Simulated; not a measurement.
Runs of the program on TaSe2. It takes space group P6_3/mmc (No. 194, hexagonal). The conventional cell has a = 3.430 Å, b = 3.430 Å, c = 12.710 Å, α = 90.00°, β = 90.00°, γ = 120.00°. Ta (site symmetry -6m2) has 6 Se at 2.60 Å as nearest neighbours. Se (site symmetry 3m) is surrounded by 3 Ta at 2.60 Å.

```tsv
task	level	cell	k mesh	smearing	gap on the mesh (eV)	pressure (GPa)	relaxed volume (Å³/atom)
relaxation of cell and atoms	BLYP+D3(BJ)	relaxed	7 × 7 × 2	fermi-dirac 0.05 eV	none	0.0	20.77
single point	LDA	as given	9 × 9 × 2	gaussian 0.02 eV	none	-4.0	-
relaxation of cell and atoms	BLYP	relaxed	7 × 7 × 2	fermi-dirac 0.05 eV	none	0.0	35.46
relaxation of cell and atoms	BLYP+D4	relaxed	7 × 7 × 2	fermi-dirac 0.05 eV	none	0.0	(a)
```

Alike in all rows: potentials or basis built-in PAW; no spin polarisation; cutoff (eV) 420.

Task: Fill in the values left out.

Result: (a) 22.06.

Caveats: the PAW data sets come from PBE, with cores solved anew for the run's functional, which leaves a small shift of forces and pressure; the plane-wave basis is chosen anew once the cell has moved, so the energies of steps on either side of that aren't comparable (some runs); the volume moved by over 15 % (some runs); this functional lacks dispersion, which binds the layers, so the pressure and a relaxed spacing across them are unreliable, and here the layers came unbound (some runs).

A k mesh can miss the band edges, and the runs leave out spin-orbit coupling on Se, Ta.

A gap of «none» marks a metal or a gap under the smearing width.

Runs at the PBE level aren't shown here.

Wall times with 6 atoms in the input: LDA single point, 4.2 s; BLYP+D3(BJ) cell relaxation, 25 s; BLYP+D4 cell relaxation, 31 s; BLYP cell relaxation, 2 min. They ran on 2 threads of Arm Neoverse V1. Launch command: `dft run input.yaml --threads 2 --pin off --max-ram 5632MiB --backend cpu --events-out ev --progress --plain --runs-dir out`. Each time covers all that its run computed. The hosts were shared with other jobs. The program was a development build.
